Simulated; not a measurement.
Al$_{2}$Ru: strain energy, fitted

Al$_{2}$Ru, I4/mmm, a = 3.150 Å, c = 8.474 Å. The structure is a Materials Project entry; whether it is the stable form wasn't checked. The program: PBE, PAW, 420 eV, Γ-centred 12×12×4 mesh on 6 atoms, Gaussian smearing 0.10 eV; no spin polarisation. Series: equal strain along all axes, cell held, atoms relaxed; x is the strain in per cent. y is the free energy over the unstrained cell, V0 = 14.012 Å³/atom.

```
x (%) y (meV/atom)
 -3.0             ?
 -2.0         28.37
 -1.0          6.88
  0.0          0.00
  1.0          6.32
  2.0         24.53
  3.0         53.41
```

Fit y = c2 x² + c3 x³ to the other rows, turn c2 into a modulus, and predict the missing energy.

Least squares on the rows shown. y = 6.6236 x² − 0.23136 x³. In eV per unit strain² c2 is 66.24; the stiffness is B for this strain (E = 9/2 B V0 ε², shape held): 2 × 66.24 × 160.2 / (9 × 14.012) = 168 GPa. At x = -3.0 the fit asked for gives 65.86 meV/atom. The run gave 66.02 meV/atom, so the fit is 0.16 meV/atom too low, 0.24 % of the span of the series, against an rms of 0.07 meV/atom on the fitted rows. The row lies outside the fitted range. With a term in x⁴ added, a fit to the same known rows predicts 66.38 meV/atom, which misses by about as much or more on the other side: the known rows don't fix the higher terms.

Wall times with 6 atoms in the input, where recorded: PBE single point, 4.2 s on one thread of Intel Xeon 6975P-C (Granite Rapids); PBE relaxation (6 runs), 28 to 31 s each on one thread (processor not recorded). The times give a sense of scale, and aren't a controlled comparison. Some hosts were shared with other jobs. The program was a development build.
